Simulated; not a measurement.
**P vacancy in GaP**

All numbers below come from DFT PBE, scalar-relativistic, plane waves, PAW. (420 eV cutoff, 2×2×2 k-mesh, shifted by half a step, Gaussian smearing of 0.01 eV, collinear spin in charge 0, +2 alone)

Host crystal, relaxed:

```
CELL_PARAMETERS angstrom
3.88110 0.00000 0.00000
-1.94055 3.36113 0.00000
0.00000 0.00000 6.39383
ATOMIC_POSITIONS crystal
Ga 0.66667 0.33333 0.49995
Ga 0.33333 0.66667 0.99995
P 0.66667 0.33333 0.87405
P 0.33333 0.66667 0.37405
```

Supercell of 36 atoms, rows in host cell vectors: -1 1 1; -1 -2 1; 2 1 1. Atoms relax at the host's cell from a start displaced at random by 0.05 Å near the defect, so other minima may exist. The cell is small, so energies carry finite-size errors of tenths of an eV. The host's Kohn–Sham gap is 1.29 eV.

Defect: P vacancy at (0.667, 0.333, 0.874) of the host cell, charge +1.

Give the relaxed supercell.

```xyz
35
Lattice="-5.8216 3.3611 6.3938 0.0000 -6.7223 6.3938 5.8216 3.3611 6.3938" Properties=species:S:1:pos:R:3 pbc="T T T"
Ga    0.0002   -2.2434    9.3266
Ga   -1.9383    1.1456    9.5920
Ga    3.9039   -2.2631    9.5942
Ga    1.9664    1.1052    3.1977
Ga    1.9357    1.1463    9.5943
Ga   -3.9060   -2.2644    9.5914
Ga    0.0002    4.4788    9.6279
Ga   -0.0015   -2.2448    3.2082
Ga   -1.9707    1.1060    3.1972
Ga   -1.8776   -1.1569   12.7832
Ga    1.9382   -1.1252    6.3935
Ga    1.8539   -1.1730   12.7748
Ga    0.0019    2.3038    6.3910
Ga    0.0007    2.2421   12.8003
Ga   -0.0032   -4.4845    6.3930
Ga    3.8853    2.2365    6.4065
Ga   -1.9422   -1.1270    6.3931
Ga   -3.8846    2.2359    6.4064
P    -1.9149    1.0993   11.9793
P     3.8455   -2.2558   11.9808
P     1.9383    1.1481    5.5852
P     1.9122    1.0928   11.9808
P    -3.8511   -2.2565   11.9793
P     0.0000    4.4786   12.0050
P    -0.0013   -2.2447    5.5969
P    -1.9375    1.1486    5.5852
P    -1.9740   -1.1061    8.8049
P    -3.8874    2.2340    8.7947
P     1.9728   -1.1050    8.8045
P    -0.0016   -4.5219    8.8050
P    -0.0010    2.2614    8.7746
P    -0.0011    2.2425   15.1889
P    -1.9203   -1.1363   15.1677
P     3.8848    2.2343    8.7950
P     1.9172   -1.1369   15.1634
```
Around the defect: 1 Ga at 2.28 Å, 1 Ga at 2.31 Å, 1 Ga at 2.32 Å, 1 Ga at 2.66 Å. The run ended with a moment of 0.00 μB (no spin polarisation).

This wurtzite form isn't the usual stable structure of the compound.

Wall times, where recorded: PBE single point (36 atoms), 12 s on 4 threads of Arm Neoverse V1; PBE relaxation (4 runs, 35 atoms), 2.2 to 7.7 min each on 4 threads of AMD EPYC 7B13 (Zen 3). Launch command: `dft run input.yaml --threads 4 --pin off --max-ram 10240MiB --backend cpu --events-out ev --progress --plain --runs-dir out`. Each time covers all that its run computed. The machines were shared, so the times are rough. The program was a development build.
